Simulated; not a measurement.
# LuPd3: elastic constants, part 2 of 4

This session takes LuPd3 and sets out to find the equilibrium cell, tighten the relaxation for response calculations and get the elastic tensor.

DFT PBE, scalar-relativistic, plane waves, PAW. Earlier steps stand in the parts before.

## Step 3: Full relaxation

File input.yaml:

```yaml
crystal:
  lattice:
    - [4.029, 0.0, 0.0]
    - [0.0, 4.029, 0.0]
    - [0.0, 0.0, 4.029]
  atoms:
    - { symbol: Lu, position: [0.0, 0.0, 0.0] }
    - { symbol: Pd, position: [0.0, 0.5, 0.5] }
    - { symbol: Pd, position: [0.5, 0.0, 0.5] }
    - { symbol: Pd, position: [0.5, 0.5, 0.0] }
basis:
  ecutwfc: 420
kpoints:
  mp_grid: { grid: [10, 10, 10] }
hamiltonian:
  xc: pbe
scf:
  occupations: { method: gaussian, width: 0.1 }
output:
  forces: true
  stress: true
  eigenvalues: true
relax:
  adjacent_minimum: "off"
  f_tol: 0.005
  max_steps: 80
  cell: { stress_tol: 0.05 }
```

Command:

```bash
$ dft run input.yaml --threads 2 --pin off --max-ram 5120MiB --backend cpu --events-out ev --progress --plain --runs-dir out
```

Log:

```text
Warning: RAYON_NUM_THREADS=2 ignored (pool sized by the plan → 2); use --threads N
Engine: dft, x86_64-unknown-linux-gnu
Pseudopotentials: kind: paw
Pseudopotential: Lu, paw, valence charge 25, recommended cutoff 420 eV (normal), Lu.paw
Pseudopotential: Pd, paw, valence charge 18, recommended cutoff 420 eV (normal), Pd.paw
Functional definition: PBE
  parameter kappa = 0.804
  parameter beta = 0.06672455060314922
  exchange = pbe_x(kappa = kappa, mu = beta*pi^2/3)
  correlation = pbe_c(beta = beta)
Crystal: 4 atoms, lattice volume = 65.402 Å³
Basis set: ecut = 420 eV, 1309 PW (Γ), exchange–correlation on 54×54×54 points (8 copies of the dense FFT grid, shifted against one another)
Bands: 48, of which v1, the nominal top of the filled ones, is band 40 counted from 1 (39 counted from 0)
Symmetry: 48 space group operations
Space group: Pm-3m (ITA 221), of the structure as read, at distance tolerance 4.0e-5 Å
k-points: 56 of 1000
Non-local potential: Lu, projectors of the file, l = 0: 3, l = 1: 2, l = 2: 2, l = 3: 3
Non-local potential: Pd, projectors of the file, l = 0: 2, l = 1: 2, l = 2: 2, l = 3: 1
PAW form: soft (Blöchl's): semilocal exchange-correlation on the pseudo side does not see the compensation charge
PAW one-centre angular grid: Lu, 590 points (default); XC on 64 Gauss nodes
PAW one-centre angular grid: Pd, 590 points (default); XC on 64 Gauss nodes
Initial density: superposition of atomic densities (neutral atoms: chi_scale 0, normalization atom), corrected by the library's trained network
Initial wavefunctions: pseudopotential atomic-orbital guess
Functional: x = pbe(κ = 0.804, μ = 0.2195149727645171), c = pbe(β = 0.06672455060314922)
SCF iter   1: F=—  HF=-35654.445636 eV  |F-HF|=—  |Δ(HF+E_count)|=         —  Δρ=4.67e-3  dr2=1.19e-2  ethr=1.77e-3  ⟨swp⟩=6.5  Hψ=11354  notcnv=0
preconditioner: auto → Kerker (q_TF=auto, 2.816 Å⁻¹)  [metal: Δε(μ)=0.078 eV  Ē_g=10.661 eV  σ=0.100 eV  W_gap=0.42  n_scr=26 (ndim 8)  ℏωp=33.4 eV  f_vac=0.000  D(μ)=1.43/eV (n_scr^D=6)]
SCF iter   2: F=—  HF=-35654.438954 eV  |F-HF|=—  |Δ(HF+E_count)|=   6.68e-3  Δρ=2.18e-3  dr2=2.69e-3  ethr=1.50e-5  ⟨swp⟩=2.9  Hψ=6408  notcnv=0  defer=6
SCF iter   3: F=—  HF=-35654.439089 eV  |F-HF|=—  |Δ(HF+E_count)|=   1.35e-4  Δρ=1.05e-3  dr2=5.48e-4  ethr=3.40e-6  ⟨swp⟩=2.6  Hψ=4783  notcnv=0  defer=6
SCF iter   4: F=—  HF=-35654.438540 eV  |F-HF|=—  |Δ(HF+E_count)|=   5.49e-4  Δρ=4.34e-4  dr2=1.42e-4  ethr=6.93e-7  ⟨swp⟩=3.0  Hψ=5220  notcnv=0  defer=6
SCF iter   5: F=—  HF=-35654.438518 eV  |F-HF|=—  |Δ(HF+E_count)|=   2.22e-5  Δρ=1.22e-4  dr2=1.87e-5  ethr=1.80e-7  ⟨swp⟩=2.1  Hψ=4416  notcnv=0  defer=6
SCF iter   6: F=—  HF=-35654.438559 eV  |F-HF|=—  |Δ(HF+E_count)|=   4.04e-5  Δρ=4.87e-5  dr2=2.76e-6  ethr=2.37e-8  ⟨swp⟩=2.0  Hψ=4344  notcnv=0  defer=6
SCF iter   7: F=—  HF=-35654.438558 eV  |F-HF|=—  |Δ(HF+E_count)|=   4.37e-7  Δρ=1.23e-5  dr2=8.73e-8  ethr=1.27e-10  ⟨swp⟩=10.5  Hψ=18601  notcnv=0
SCF iter   8: F=-35654.438558 eV  HF=-35654.438558 eV  |F-HF|=3.96e-9  |Δ(HF+E_count)|=   1.67e-8  Δρ=2.61e-6  dr2=2.65e-9  ethr=1.10e-10  ⟨swp⟩=5.6  Hψ=11582  notcnv=0
SCF 1 converged in 8 iterations: F = -35654.438558 eV  dr2 = 2.65e-9
relax step   1: F+E_penalty+E_count = -35654.43855824 eV  Δ(F+E_penalty+E_count) = +0.000e0 eV  max|allowed force component| = 6.678e-29 eV/Å  Δτ_max = 0.0000 Å  P = +6.626 GPa  Ω = 65.402 Å³  (8 SCF iters, dr2 threshold 1.00e-7 eV, accepted)
Crystal: 4 atoms, lattice volume = 72.394 Å³
Basis set: ecut = 420 eV, 1365 PW (Γ), exchange–correlation on 54×54×54 points (8 copies of the dense FFT grid, shifted against one another)
Initial density: handed on by an earlier stage of this run
Initial wavefunctions: those handed on with the density
iter 1 solved again at ethr=1.40e-3 eV; its pass at ethr=3.10e-3 eV (dr2=1.11e0 eV) is discarded
SCF iter   1: F=—  HF=-35654.643866 eV  |F-HF|=—  |Δ(HF+E_count)|=         —  Δρ=2.77e-2  dr2=1.11e0  ethr=1.40e-3  ⟨swp⟩=1.6  Hψ=17485  notcnv=0
preconditioner: auto → Kerker (q_TF=auto, 2.768 Å⁻¹)  [metal: Δε(μ)=0.036 eV  Ē_g=10.148 eV  σ=0.100 eV  W_gap=0.20  n_scr=26 (ndim 8)  ℏωp=31.8 eV  f_vac=0.000  D(μ)=1.11/eV (n_scr^D=6)]
SCF iter   2: F=—  HF=-35654.449330 eV  |F-HF|=—  |Δ(HF+E_count)|=   1.95e-1  Δρ=9.99e-3  dr2=1.26e-1  ethr=1.40e-3  ⟨swp⟩=3.5  Hψ=5079  notcnv=0
SCF iter   3: F=—  HF=-35654.421077 eV  |F-HF|=—  |Δ(HF+E_count)|=   2.83e-2  Δρ=5.91e-3  dr2=5.45e-2  ethr=1.59e-4  ⟨swp⟩=2.3  Hψ=4888  notcnv=0  defer=9
SCF iter   4: F=—  HF=-35654.412574 eV  |F-HF|=—  |Δ(HF+E_count)|=   8.50e-3  Δρ=3.22e-3  dr2=6.46e-3  ethr=6.90e-5  ⟨swp⟩=3.1  Hψ=6557  notcnv=0  defer=9
SCF iter   5: F=—  HF=-35654.405959 eV  |F-HF|=—  |Δ(HF+E_count)|=   6.61e-3  Δρ=1.34e-3  dr2=1.06e-3  ethr=8.17e-6  ⟨swp⟩=3.1  Hψ=6216  notcnv=0  defer=121
SCF iter   6: F=—  HF=-35654.405771 eV  |F-HF|=—  |Δ(HF+E_count)|=   1.88e-4  Δρ=6.68e-4  dr2=2.88e-4  ethr=1.35e-6  ⟨swp⟩=3.1  Hψ=5582  notcnv=0  defer=121
SCF iter   7: F=—  HF=-35654.405829 eV  |F-HF|=—  |Δ(HF+E_count)|=   5.77e-5  Δρ=1.25e-4  dr2=1.89e-5  ethr=3.65e-7  ⟨swp⟩=3.6  Hψ=6328  notcnv=0  defer=121
SCF iter   8: F=—  HF=-35654.405827 eV  |F-HF|=—  |Δ(HF+E_count)|=   1.80e-6  Δρ=7.15e-5  dr2=2.20e-6  ethr=2.39e-8  ⟨swp⟩=2.9  Hψ=4979  notcnv=0  defer=121
SCF iter   9: F=—  HF=-35654.405827 eV  |F-HF|=—  |Δ(HF+E_count)|=   3.52e-8  Δρ=2.70e-5  dr2=4.65e-7  ethr=5.06e-10  ⟨swp⟩=13.9  Hψ=17384  notcnv=0
SCF iter  10: F=-35654.405827 eV  HF=-35654.405827 eV  |F-HF|=2.01e-8  |Δ(HF+E_count)|=   9.29e-8  Δρ=4.29e-6  dr2=1.44e-8  ethr=5.06e-10  ⟨swp⟩=6.5  Hψ=12153  notcnv=0
SCF 2 converged in 10 iterations: F = -35654.405827 eV  dr2 = 1.44e-8
relax step   2: F+E_penalty+E_count = -35654.40582685 eV  Δ(F+E_penalty+E_count) = +3.273e-2 eV  max|allowed force component| = 1.085e-29 eV/Å  Δτ_max = 0.0000 Å  P = -6.673 GPa  Ω = 72.394 Å³  energy of the carried Pulay correction = -3.047e-3 eV  (10 SCF iters, dr2 threshold 4.00e-7 eV, rejected (line search))
Crystal: 4 atoms, lattice volume = 68.708 Å³
Basis set: ecut = 420 eV, 1357 PW (Γ), exchange–correlation on 54×54×54 points (8 copies of the dense FFT grid, shifted against one another)
iter 1 solved again at ethr=4.04e-4 eV; its pass at ethr=3.10e-3 eV (dr2=3.19e-1 eV) is discarded
SCF iter   1: F=—  HF=-35654.554056 eV  |F-HF|=—  |Δ(HF+E_count)|=         —  Δρ=1.56e-2  dr2=3.18e-1  ethr=4.04e-4  ⟨swp⟩=2.1  Hψ=17075  notcnv=0
preconditioner: auto → Kerker (q_TF=auto, 2.793 Å⁻¹)  [metal: Δε(μ)=0.021 eV  Ē_g=10.408 eV  σ=0.100 eV  W_gap=0.12  n_scr=26 (ndim 8)  ℏωp=32.6 eV  f_vac=0.000  D(μ)=2.58/eV (n_scr^D=18)]
SCF iter   2: F=—  HF=-35654.517825 eV  |F-HF|=—  |Δ(HF+E_count)|=   3.62e-2  Δρ=8.54e-3  dr2=1.15e-1  ethr=4.03e-4  ⟨swp⟩=1.2  Hψ=2825  notcnv=0
SCF iter   3: F=—  HF=-35654.506592 eV  |F-HF|=—  |Δ(HF+E_count)|=   1.12e-2  Δρ=3.35e-3  dr2=1.35e-2  ethr=1.45e-4  ⟨swp⟩=2.3  Hψ=5070  notcnv=0  defer=89
SCF iter   4: F=—  HF=-35654.496562 eV  |F-HF|=—  |Δ(HF+E_count)|=   1.00e-2  Δρ=2.29e-3  dr2=4.97e-3  ethr=1.71e-5  ⟨swp⟩=3.0  Hψ=4971  notcnv=0  defer=89
SCF iter   5: F=—  HF=-35654.495535 eV  |F-HF|=—  |Δ(HF+E_count)|=   1.03e-3  Δρ=1.80e-3  dr2=1.81e-3  ethr=6.29e-6  ⟨swp⟩=2.6  Hψ=5715  notcnv=0  defer=116
SCF iter   6: F=—  HF=-35654.495188 eV  |F-HF|=—  |Δ(HF+E_count)|=   3.47e-4  Δρ=5.22e-4  dr2=1.78e-4  ethr=2.29e-6  ⟨swp⟩=2.9  Hψ=6068  notcnv=0  defer=116
SCF iter   7: F=—  HF=-35654.495104 eV  |F-HF|=—  |Δ(HF+E_count)|=   8.41e-5  Δρ=1.42e-4  dr2=1.42e-5  ethr=2.26e-7  ⟨swp⟩=2.8  Hψ=5784  notcnv=0  defer=116
SCF iter   8: F=—  HF=-35654.495215 eV  |F-HF|=—  |Δ(HF+E_count)|=   1.11e-4  Δρ=2.04e-5  dr2=4.14e-7  ethr=1.79e-8  ⟨swp⟩=2.6  Hψ=5342  notcnv=0  defer=116
SCF iter   9: F=—  HF=-35654.495214 eV  |F-HF|=—  |Δ(HF+E_count)|=   7.80e-7  Δρ=1.51e-5  dr2=1.13e-7  ethr=5.25e-10  ⟨swp⟩=3.1  Hψ=6056  notcnv=0  defer=116
SCF iter  10: F=—  HF=-35654.495214 eV  |F-HF|=—  |Δ(HF+E_count)|=   2.67e-8  Δρ=2.10e-6  dr2=3.08e-9  ethr=1.44e-10  ⟨swp⟩=2.4  Hψ=4947  notcnv=0  defer=116
SCF iter  11: F=—  HF=-35654.495214 eV  |F-HF|=—  |Δ(HF+E_count)|=  9.60e-10  Δρ=6.79e-7  dr2=3.74e-10  ethr=3.90e-12  ⟨swp⟩=2.8  Hψ=5406  notcnv=0  defer=116
SCF iter  12: F=—  HF=-35654.495214 eV  |F-HF|=—  |Δ(HF+E_count)|=  5.82e-11  Δρ=1.37e-7  dr2=1.71e-11  ethr=1.00e-12  ⟨swp⟩=13.0  Hψ=19243  notcnv=0
SCF iter  13: F=-35654.495214 eV  HF=-35654.495214 eV  |F-HF|=7.28e-12  |Δ(HF+E_count)|=  1.46e-11  Δρ=6.04e-8  dr2=3.13e-12  ethr=1.00e-12  ⟨swp⟩=6.3  Hψ=11901  notcnv=0
SCF 3 converged in 13 iterations: F = -35654.495214 eV  dr2 = 3.13e-12
relax step   3: F+E_penalty+E_count = -35654.49521424 eV  Δ(F+E_penalty+E_count) = -5.666e-2 eV  max|allowed force component| = 8.415e-30 eV/Å  Δτ_max = 0.0000 Å  P = -0.649 GPa  Ω = 68.708 Å³  energy of the carried Pulay correction = -1.480e-3 eV  (13 SCF iters, accepted)
Crystal: 4 atoms, lattice volume = 68.379 Å³
iter 1 solved again at ethr=2.79e-6 eV; its pass at ethr=3.10e-3 eV (dr2=2.21e-3 eV) is discarded
SCF iter   1: F=—  HF=-35654.496420 eV  |F-HF|=—  |Δ(HF+E_count)|=         —  Δρ=1.35e-3  dr2=2.45e-3  ethr=2.79e-6  ⟨swp⟩=2.2  Hψ=11424  notcnv=0
preconditioner: auto → Kerker (q_TF=auto, 2.795 Å⁻¹)  [metal: Δε(μ)=0.073 eV  Ē_g=10.425 eV  σ=0.100 eV  W_gap=0.39  n_scr=26 (ndim 8)  ℏωp=32.7 eV  f_vac=0.000  D(μ)=1.54/eV (n_scr^D=6)]
SCF iter   2: F=—  HF=-35654.496122 eV  |F-HF|=—  |Δ(HF+E_count)|=   2.98e-4  Δρ=7.75e-4  dr2=9.46e-4  ethr=2.79e-6  ⟨swp⟩=1.0  Hψ=2688  notcnv=0
SCF iter   3: F=—  HF=-35654.496002 eV  |F-HF|=—  |Δ(HF+E_count)|=   1.20e-4  Δρ=3.25e-4  dr2=8.47e-5  ethr=1.20e-6  ⟨swp⟩=2.1  Hψ=3940  notcnv=0
SCF iter   4: F=—  HF=-35654.496054 eV  |F-HF|=—  |Δ(HF+E_count)|=   5.21e-5  Δρ=2.36e-4  dr2=3.72e-5  ethr=1.07e-7  ⟨swp⟩=3.0  Hψ=4953  notcnv=0
SCF iter   5: F=—  HF=-35654.496053 eV  |F-HF|=—  |Δ(HF+E_count)|=   1.18e-6  Δρ=2.69e-4  dr2=5.40e-5  ethr=4.71e-8  ⟨swp⟩=3.0  Hψ=6056  notcnv=0
SCF iter   6: F=—  HF=-35654.496042 eV  |F-HF|=—  |Δ(HF+E_count)|=   1.08e-5  Δρ=3.33e-5  dr2=1.30e-6  ethr=4.71e-8  ⟨swp⟩=2.1  Hψ=4507  notcnv=0
SCF iter   7: F=-35654.496042 eV  HF=-35654.496042 eV  |F-HF|=3.07e-8  |Δ(HF+E_count)|=   4.17e-7  Δρ=5.98e-6  dr2=4.78e-8  ethr=5.06e-10  ⟨swp⟩=9.2  Hψ=16340  notcnv=0
SCF 4 converged in 7 iterations: F = -35654.496042 eV  dr2 = 4.78e-8
relax step   4: F+E_penalty+E_count = -35654.49604168 eV  Δ(F+E_penalty+E_count) = -8.274e-4 eV  max|allowed force component| = 8.641e-29 eV/Å  Δτ_max = 0.0000 Å  P = -0.013 GPa  Ω = 68.379 Å³  energy of the carried Pulay correction = -1.336e-3 eV  (7 SCF iters, dr2 threshold 4.00e-7 eV, accepted)
Basis set: ecut = 420 eV, 1357 PW (Γ), exchange–correlation on 60×60×60 points (8 copies of the dense FFT grid, shifted against one another)
Initial wavefunctions: pseudopotential atomic-orbital guess (no wavefunctions were taken with the density)
iter 1 solved again at ethr=2.45e-8 eV; its pass at ethr=3.10e-3 eV (dr2=1.93e-5 eV) is discarded
SCF iter   1: F=—  HF=-35654.497055 eV  |F-HF|=—  |Δ(HF+E_count)|=         —  Δρ=2.86e-4  dr2=1.85e-6  ethr=2.45e-8  ⟨swp⟩=5.0  Hψ=22767  notcnv=0
preconditioner: auto → Kerker (q_TF=auto, 2.795 Å⁻¹)  [metal: Δε(μ)=0.076 eV  Ē_g=10.425 eV  σ=0.100 eV  W_gap=0.41  n_scr=26 (ndim 8)  ℏωp=32.7 eV  f_vac=0.000  D(μ)=1.50/eV (n_scr^D=6)]
SCF iter   2: F=—  HF=-35654.497207 eV  |F-HF|=—  |Δ(HF+E_count)|=   1.52e-4  Δρ=1.48e-4  dr2=8.44e-7  ethr=2.34e-9  ⟨swp⟩=2.4  Hψ=5477  notcnv=0
SCF iter   3: F=—  HF=-35654.497240 eV  |F-HF|=—  |Δ(HF+E_count)|=   3.26e-5  Δρ=7.30e-5  dr2=1.38e-7  ethr=1.07e-9  ⟨swp⟩=2.1  Hψ=4543  notcnv=0
SCF iter   4: F=—  HF=-35654.497251 eV  |F-HF|=—  |Δ(HF+E_count)|=   1.07e-5  Δρ=4.97e-6  dr2=1.36e-8  ethr=1.75e-10  ⟨swp⟩=2.1  Hψ=4732  notcnv=0
SCF iter   5: F=—  HF=-35654.497251 eV  |F-HF|=—  |Δ(HF+E_count)|=   1.19e-8  Δρ=1.48e-6  dr2=2.79e-9  ethr=1.73e-11  ⟨swp⟩=2.4  Hψ=4799  notcnv=0
SCF iter   6: F=—  HF=-35654.497251 eV  |F-HF|=—  |Δ(HF+E_count)|=  1.46e-10  Δρ=5.81e-7  dr2=9.50e-11  ethr=3.53e-12  ⟨swp⟩=2.6  Hψ=4737  notcnv=0
SCF iter   7: F=-35654.497251 eV  HF=-35654.497251 eV  |F-HF|=7.28e-12  |Δ(HF+E_count)|=  4.95e-10  Δρ=1.36e-7  dr2=2.64e-11  ethr=1.00e-12  ⟨swp⟩=6.1  Hψ=13349  notcnv=0
SCF 5 converged in 7 iterations: F = -35654.497251 eV  dr2 = 2.64e-11
relax step   5: F+E_penalty+E_count = -35654.49725063 eV  Δ(F+E_penalty+E_count) = -1.209e-3 eV  max|allowed force component| = 6.975e-29 eV/Å  Δτ_max = 0.0000 Å  P = -0.025 GPa  Ω = 68.379 Å³  stress off target by 2.47e-2 GPa  SCF on the basis re-selected at this cell (its energy is not comparable with the rows above)  (7 SCF iters)
basis re-selected at this cell: Δ(F+E_penalty+E_count) = -1.209e-3 eV, ΔP = -0.012 GPa vs the last step (what re-selecting the basis moved, of the pressure what is left beyond the Pulay correction that the steps carried, after the strain that the cell walked since its last selection, with what the two solves' SCF thresholds leave and, on support functions, any second-order correction that the steps lacked; it is no measure of the basis error at this ecutwfc). The dense FFT grid was sized anew with the basis: this SCF ran on 30×30×30 points, the steps before it on 27×27×27, so part of this shift can come from that change (see relax.cell in the input reference). This SCF's stress stands 2.47e-2 GPa from its target on what of the cell is left free (relax.cell.stress_tol is 5.00e-2 GPa) and its largest allowed force component is 6.97e-29 eV/Å (relax.f_tol is 5.00e-3 eV/Å): within both
SCF converged after 7 iterations
Free energy (F): -35654.497251 eV
Harris-Foulkes:  -35654.497251 eV  (|F-HF|=7.28e-12)
Internal energy: -35654.489748 eV  (E = F + TS)
E sigma→0 (E₀):  -35654.493499 eV
Entropy (-TS):   -0.007503 eV (-1.876 meV/atom)
Fermi energy:    18.478537 eV
--- Per-component energies (eV) ---
  E_band       = -339.071795
  E_kinetic    = 1965.820953
  E_local      = -11510.190315  (includes V_loc(G=0)·N_el)
  E_nonlocal   = 1227.302292
  E_hartree    = 4756.908436
  E_xc         = -726.731033
  E_vxc        = -896.452916  (∫ρ·V_xc dr)
  E_paw        = -18626.610266  (= ΣΔE_a)
  E_vpaw       = -639.369177  (= ΣTr[D̂ρ^β])
  E_aug_tail   = 0.000589  (compensation charges beyond the density's cutoff)
  E_ewald      = -12740.990405
  E_smearing   = -0.007503  (= −TS)
  E_closure    = -0.000000  (closes the sum)
  Σ components = -35654.497251   (vs F -35654.497251, Δ=0.00e0)
--- Forces (eV/Å), atoms counted from 1 ---
  atom   1  Lu     0.00000000     0.00000000    -0.00000000
  atom   2  Pd    -0.00000000     0.00000000    -0.00000000
  atom   3  Pd     0.00000000     0.00000000    -0.00000000
  atom   4  Pd     0.00000000     0.00000000     0.00000000
  max |Σ_I F_I| component: 1.25e-28 eV/Å
--- Stress (GPa, compression-positive) ---
       -0.024723       0.000000      -0.000000
        0.000000      -0.024723      -0.000000
        0.000000      -0.000000      -0.024723
  P = ⅓ Tr σ = -0.0247 GPa (-0.247 kbar)
--- Band table (eV; the first three rows and the last of 56) ---
  k-point 0: bands = ["-65.3496", "-65.3219", "-65.3219", "-36.8495", "-31.1642", "-31.1642", "-31.1642", "-31.1017", "-31.1017", "-31.1017", "-30.9497", "-30.9497", "-30.9497", "-7.5688", "-7.5688", "-7.5688", "11.8642", "13.9259", "13.9259", "14.0417", "14.3310", "14.3310", "14.3310", "14.3978", "14.3978", "14.3978", "14.4085", "14.4085", "14.4085", "14.4119", "16.3486", "16.3486", "16.3486", "17.5756", "17.5756", "18.0881", "18.5149", "18.5149", "18.5149", "21.9742", "21.9742", "21.9742", "22.4198", "22.4198", "24.8812", "24.8812", "24.8812", "29.1916"]
  k-point 1: bands = ["-65.3490", "-65.3225", "-65.3219", "-36.8496", "-31.1622", "-31.1622", "-31.1611", "-31.1023", "-31.1023", "-31.1019", "-30.9529", "-30.9511", "-30.9511", "-7.5757", "-7.5695", "-7.5695", "11.9867", "13.9699", "13.9989", "14.0987", "14.3161", "14.3518", "14.3518", "14.3982", "14.3982", "14.4017", "14.4236", "14.4472", "14.4472", "14.4646", "16.3002", "16.3833", "16.3833", "17.5158", "17.5848", "18.0271", "18.3148", "18.3148", "18.5151", "21.0826", "21.9702", "21.9702", "22.3547", "22.9137", "24.8517", "24.9426", "24.9426", "28.8966"]
  k-point 2: bands = ["-65.3473", "-65.3242", "-65.3219", "-36.8498", "-31.1566", "-31.1566", "-31.1525", "-31.1042", "-31.1042", "-31.1023", "-30.9616", "-30.9549", "-30.9549", "-7.5936", "-7.5714", "-7.5714", "12.3432", "14.0719", "14.1893", "14.2494", "14.3010", "14.3627", "14.3627", "14.3945", "14.3945", "14.4308", "14.4875", "14.5895", "14.6186", "14.6186", "16.1626", "16.4725", "16.4725", "17.3476", "17.6020", "17.8316", "17.8316", "17.8540", "18.5156", "19.8045", "21.8237", "21.8237", "22.1774", "23.1747", "24.7776", "25.2798", "25.2798", "27.9874"]
  k-point 55: bands = ["-65.3310", "-65.3310", "-65.3310", "-36.8472", "-31.1863", "-31.1863", "-31.1863", "-31.1257", "-31.0447", "-31.0447", "-31.0447", "-30.9202", "-30.9202", "-7.6072", "-7.6072", "-7.6072", "13.9199", "14.0755", "14.0755", "14.0755", "14.3898", "14.4016", "14.4016", "14.4016", "14.4106", "14.4106", "14.4106", "15.8126", "15.8126", "15.8126", "16.4641", "16.4641", "16.4641", "16.6749", "16.6749", "18.2041", "18.2041", "18.2041", "19.4605", "20.0024", "20.0024", "20.0024", "21.3827", "21.3827", "21.3827", "24.5988", "24.5988", "26.5418"]
--- Relaxed structure (4 steps of the walk, 3 accepted, 1 SCFs on fresh bases) ---
  F+E_penalty+E_count = -35654.49725063 eV   max|allowed force component| = 6.975e-29 eV/Å   (the final SCF, on the basis selected at the relaxed cell)
  cell:  # Å, volume = 68.3790 Å³
    - [4.089223278609477, 4.012354050806742e-34, 0.0]
    - [4.012354050806742e-34, 4.089223278609477, -1.2839532962581572e-34]
    - [2.5679065925163143e-34, -1.2839532962581572e-34, 4.089223278609477]
  atoms:
    - { symbol: Lu, position: [-1.0144255450353393e-46, -4.528685468907761e-49, -2.0379084610084942e-48] }
    - { symbol: Pd, position: [4.257179630234849e-47, 0.49999999999999994, 0.49999999999999994] }
    - { symbol: Pd, position: [0.49999999999999994, -1.313396578539305e-47, 0.49999999999999994] }
    - { symbol: Pd, position: [0.49999999999999994, 0.49999999999999994, 1.5822767083745798e-48] }
```

It took 18 s on 2 threads of AMD EPYC 9R14 (Zen 4), shared host; peak memory 0.49 GiB.

Relaxation path:

| step | energy from step 1 (eV/cell) | largest force component (eV/Å) | pressure (GPa) | volume (Å³) |
| --- | --- | --- | --- | --- |
| 1 | 0.0000 | 0.0000 | 6.63 | 65.40 |
| 2 | 0.0327 | 0.0000 | -6.67 | 72.39 |
| 3 | -0.0567 | 0.0000 | -0.65 | 68.71 |
| 4 | -0.0575 | 0.0000 | -0.01 | 68.38 |
| 5 | -0.0587 | 0.0000 | -0.02 | 68.38 |

Step 1 is the start. Step 5 repeats the geometry before it on a plane-wave basis chosen anew for that cell, so its energy need not be comparable with the rows above. Step 2 was tried and not accepted.

|  | before | after | change |
| --- | --- | --- | --- |
| a (Å) | 4.029 | 4.089 | +1.5 % |
| b (Å) | 4.029 | 4.089 | +1.5 % |
| c (Å) | 4.029 | 4.089 | +1.5 % |
| volume (Å³/atom) | 16.35 | 17.09 | +4.6 % |
| shortest distance (Å) | 2.849 | 2.892 | +1.5 % |
| space group (0.01 Å) | Pm-3m | Pm-3m | same |

Forces and stress were held to the start's 48 operations: a distortion of lower symmetry was not tested.

[end of part 2 of 4]
